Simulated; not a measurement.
Relaxed bulk ZrO$_{2}$:

```cif
data_structure
_symmetry_space_group_name_H-M 'P4_2/nmc:1'
_symmetry_Int_Tables_number 137
_cell_length_a 3.6015
_cell_length_b 3.6015
_cell_length_c 5.2281
_cell_angle_alpha 90.000
_cell_angle_beta 90.000
_cell_angle_gamma 90.000
_cell_volume 67.81
loop_
_atom_site_label
_atom_site_type_symbol
_atom_site_symmetry_multiplicity
_atom_site_Wyckoff_symbol
_atom_site_fract_x
_atom_site_fract_y
_atom_site_fract_z
_atom_site_occupancy
Zr1 Zr 2 a 0.00000 0.00000 0.00000 1
O1 O 4 d 0.00000 0.50000 0.19678 1
```

Miller indices refer to the conventional cell of P4_2/nmc (No. 137), a = 3.601 Å, b = 3.601 Å, c = 5.228 Å, α = 90.00°, β = 90.00°, γ = 90.00°. The bulk's gap is 4.60 eV.

The (101) slab of 20 planes, 10.7 Å thick with 15 Å of vacuum as cut; outer planes O (top) and O (bottom).

These are results of DFT r2SCAN, scalar-relativistic, plane waves, PAW, not measurements. Cutoff 500 eV; k points 7×4×1 on the computed 24-atom cell (Γ-centred); Gaussian smearing, width 0.05 eV; no spin polarisation. The cell repeats along c with a dipole correction in the vacuum.

Results for the relaxed slab:

```yaml
Surface_energy_mean_of_both_faces: 1.26 J/m²
Gap_of_the_slab_on_the_mesh: 4.18 eV
Bulk_valence_band_top_under_the_vacuum_level: 7.69 eV
Bulk_conduction_band_bottom_under_the_vacuum_level: 3.10 eV
```

Relaxation lowers the energy by 0.130 J/m² a face; the largest move is 0.162 Å.

```csv
plane (bottom to top),atoms,"spacing to next, bulk (Å)",relaxed (Å),change (%),rumpling (Å)
1,O,0.316,0.200,-36.7,0.000
2,O,0.584,0.679,+16.4,0.000
3,Zr2,0.584,0.615,+5.3,0.138
4,O,0.316,0.273,-13.7,0.000
5,O,1.167,1.139,-2.4,0.000
6,O,0.316,0.251,-20.4,0.000
7,O,0.584,0.630,+7.9,0.000
8,Zr2,0.584,0.600,+2.8,0.084
9,O,0.316,0.280,-11.2,0.000
10,O,1.167,1.189,+1.9,0.000
11,O,0.316,0.280,-11.2,0.000
12,O,0.584,0.600,+2.8,0.000
13,Zr2,0.584,0.630,+7.9,0.084
14,O,0.316,0.251,-20.4,0.000
15,O,1.167,1.139,-2.4,0.000
16,O,0.316,0.273,-13.7,0.000
17,O,0.584,0.615,+5.3,0.000
18,Zr2,0.584,0.679,+16.4,0.138
19,O,0.316,0.200,-36.7,0.000
20,O,,,,0.000
```

The gap is read on a mesh, which can miss the band edges, so it can be too wide.

The reference crystal is a form of ZrO2, which isn't its usual structure.

Wall times, where recorded: r2SCAN cell relaxation (6 atoms), 13 s on 2 threads of AMD EPYC 9R45 (Zen 5); r2SCAN single point (24 atoms), 65 s on 2 threads of Intel Xeon 6975P-C (Granite Rapids); r2SCAN relaxation (24 atoms), 7.1 min on 2 threads of Intel Xeon 6975P-C (Granite Rapids). Launch command: `dft run input.yaml --threads 2 --pin off --max-ram 5120MiB --backend cpu --events-out ev --progress --plain --runs-dir out`. This isn't a like-for-like benchmark. The hosts were shared, so the times are rough. The program was a development build.
